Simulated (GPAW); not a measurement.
# CrBr2: single point with PBE

The system is CrBr2.

```
Br Cr
1.0
     3.74467   -1.83106    0.00000
     3.74467    1.83106    0.00000
    -0.72685    0.00000    6.46595
Br Cr
2 1
Direct
  0.34739 0.34846 0.76629
  0.66592 0.64350 0.23111
  0.00809 0.98737 0.99703
```

The cell is a database's computed one.

The cell isn't the ideal one: atoms moved at random, drawn with an rms of 0.05 Å.

- Program: GPAW 26.7.0
- Task: single point
- Functional: PBE
- Potentials or basis: GPAW PAW data sets (gpaw-data 1.2.1)
- Cutoff: 600 eV
- Basis: pw
- k mesh: 8 × 8 × 4
- Occupations: fermi-dirac, width 0.05 eV
- Spin: collinear spin, ferromagnetic start
- Starting moments: [0.0, 0.0, 3.0] μB

```yaml
Pressure: -0.6 GPa
Largest_force: 0.338 eV/Å
Band_gap_on_the_k_mesh: 0.41 eV, indirect (least direct gap 0.57 eV)
Net_moment: 4.00 μB per cell
Site_moments: Br -0.02; Cr +3.47 μB
```

Forces on the atoms (eV/Å):
```
Br   0.077 -0.164  0.110
Br  -0.182  0.020 -0.284
Cr   0.105  0.144  0.175
```

Stress tensor (GPa, compression positive):
```
-0.47  0.24 -0.65
 0.24 -0.80  0.48
-0.65  0.48 -0.62
```

Levels at points of the mesh, in eV from the valence-band top:
Spin up:
```csv
k point,band 10,band 11,band 12,band 13,band 14,band 15
"(0.00, 0.00, 0.00)",-1.08,-0.94,-0.07,0.91,2.58,3.79
"(0.00, 0.00, 0.50)",-1.08,-0.93,-0.02,0.99,3.79,3.88
"(0.00, 0.50, 0.00)",-1.14,-0.88,0.00,0.94,4.02,4.37
"(0.00, 0.50, 0.50)",-1.14,-0.89,-0.05,0.94,3.91,4.30
"(0.50, 0.00, 0.00)",-1.14,-0.87,0.00,0.92,4.07,4.34
"(0.50, 0.00, 0.50)",-1.14,-0.88,-0.05,0.96,3.85,4.19
"(0.50, 0.50, 0.00)",-0.90,-0.74,-0.02,0.97,4.72,5.16
"(0.50, 0.50, 0.50)",-0.90,-0.73,0.00,0.86,4.02,4.46
```
Spin down:
```
           k point  band 5  band 6  band 7  band 8  band 9  band 10  band 11  band 12
(0.00, 0.00, 0.00)   -3.21   -2.41   -2.30   -2.23    1.69     2.10     2.35     2.66
(0.00, 0.00, 0.50)   -3.20   -3.18   -2.39   -2.37    1.71     2.24     2.36     2.73
(0.00, 0.50, 0.00)   -3.95   -3.24   -3.02   -2.96    1.85     2.56     2.62     2.87
(0.00, 0.50, 0.50)   -3.66   -3.30   -3.13   -2.74    1.92     2.58     2.63     2.88
(0.50, 0.00, 0.00)   -3.92   -3.29   -3.07   -2.93    1.87     2.57     2.62     2.88
(0.50, 0.00, 0.50)   -3.66   -3.27   -3.16   -2.69    1.93     2.60     2.63     2.89
(0.50, 0.50, 0.00)   -3.46   -3.24   -3.17   -2.80    1.49     2.58     2.85     2.88
(0.50, 0.50, 0.50)   -3.25   -3.06   -2.74   -2.69    1.47     2.49     2.83     2.87
```

It took 4.9 min on 1 thread of Arm Neoverse V2 (shared host), peak memory 0.54 GiB.

A k mesh can miss the band edges.
